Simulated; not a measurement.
## Ti₃O: Quadrupolar parameters

The cell is a computed structure from the Materials Project (it need not be an observed phase), taken as it stands.

Space group P312 (No. 149); a = 5.1353, c = 14.2353 Å, γ = 120.00°.

```csv
site,Wyckoff,site symmetry,x,y,z
Ti1,6l,1,0.6617,0.6613,0.2555
Ti2,6l,1,0.6622,0.6621,0.9215
Ti3,6l,1,0.6672,0.9947,0.4115
O19,2h,3..,0.3333,0.6667,0.1668
O20,2i,3..,0.6667,0.3333,0.8331
O23,1b,3.2,0.0000,0.0000,0.5000
O24,1d,3.2,0.3333,0.6667,0.5000
```

One atom of each set is listed.

Level of theory: DFT, PBE, plane waves and PAW (field gradients read without the response of the frozen cores, which leaves them typically 4 to 6 % off), scalar-relativistic, 420 eV cutoff, Γ-centred 7×7×3 k-points, Fermi–Dirac smearing 0.05 eV.

V_zz is the principal component of the electric field gradient with the largest magnitude, η = (V_xx − V_yy)/V_zz and C_Q = eQV_zz/h. ν_Q = 3|C_Q|/[2I(2I − 1)].

⁴⁷Ti: I = 5/2, Q = 302.0 mb; ¹⁷O: I = 5/2, Q = -25.58 mb. Quadrupole moments are those of Pyykkö's year-2017 table.

(1) Which values are expected at the nuclei?

Results:

(1) 

```
site  atoms                    first shell  C_Q (MHz)     η  ν_Q (MHz)
 Ti1      6  2 O at 2.11–2.12 Å, angle 89°       10.2  0.74       1.53
 Ti2      6       2 O at 2.12 Å, angle 89°       6.07  0.31      0.911
 Ti3      6  2 O at 2.11–2.12 Å, angle 89°       10.4  0.66       1.56
 O19      2                 6 Ti at 2.12 Å      0.300  0.00      0.045
 O20      2            6 Ti at 2.11–2.12 Å      0.280  0.00      0.042
 O23      1                 6 Ti at 2.11 Å      0.229  0.00      0.034
 O24      1                 6 Ti at 2.12 Å      0.284  0.00      0.043
```

An axis of threefold or higher order runs through O19, O20, O23 and O24, so V_zz lies along it and η is zero.

The run finds no gap above 0.1 eV (a metal, or nearly one), so the gradients can move by 10 % or more with the k-mesh. Semilocal functionals can leave a metal where correlation in the d or f shell opens a gap in the real compound, and that would change the values at and beside Ti.

Time and hardware: the run behind this (24 atoms in its input) needed 85 s of wall time on one thread of AMD EPYC 9R14 (Zen 4), with a peak memory of 1.1 GiB. The command was `dft run input.yaml --threads 1 --pin off --max-ram 3072MiB --backend cpu --events-out ev --progress --plain --runs-dir out`. The host was shared, so the time is rough. The program was a development build.
